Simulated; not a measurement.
How far is PAW off for MnIr?

```
Mn Ir
1.0
     2.66295    0.00000    0.00000
     0.00000    2.66295    0.00000
     0.00000    0.00000    3.66445
Mn Ir
1 1
Direct
  0.50000 0.50000 0.50000
  0.00000 0.00000 0.00000
```

Atoms are numbered in the order listed.

The cell is the one relaxed in the Materials Project (mp-2728), not relaxed further here; entries there can be hypothetical.

Other magnetic orders may lie lower; this is the state that the run reached.

Spin–orbit coupling is left out, though it moves levels of the heavy atoms by tenths of an eV or more.

Levels of theory: DFT, PBEsol, PAW with the program's default frozen-core files, scalar-relativistic; DFT, PBEsol, all-electron LAPW, scalar-relativistic.

For PAW: a Γ-centred 21×21×15 k mesh, Fermi–Dirac smearing of 0.03 eV, cutoff 420 eV, spin-polarised from start moments Mn1 4 μB; the PAW files were made with PBE, and the program remakes their frozen cores for this functional. LAPW targets a basis error of 1 meV/atom. The runs share mesh, smearing and spin set-up. Plane-wave (PAW) pressures include the program's estimate of the Pulay term.

Stress and pressure are positive in compression.

PAW results:

```csv
quantity,PAW
pressure (GPa),-12.36
stress xx (GPa),-12.56
stress zz (GPa),-11.95
moment of the cell (μB),1.219
```

(1) What does full-potential LAPW give for the same quantities?

Answers

(1) 
```
               quantity    LAPW
         pressure (GPa)  -12.33
        stress xx (GPa)  -12.54
        stress zz (GPa)  -11.93
moment of the cell (μB)   1.219
```

Timing: of two timed runs behind this (inputs of 2 atoms), the shorter took 37 s of wall time and the longer 5.1 min, on one thread of Intel Xeon Platinum 8375C (Ice Lake). Launch command: `dft run input.yaml --threads 1 --pin off --max-ram 3072MiB --backend cpu --events-out ev --progress --plain --runs-dir out`. The hosts were shared, and the program was a development build.
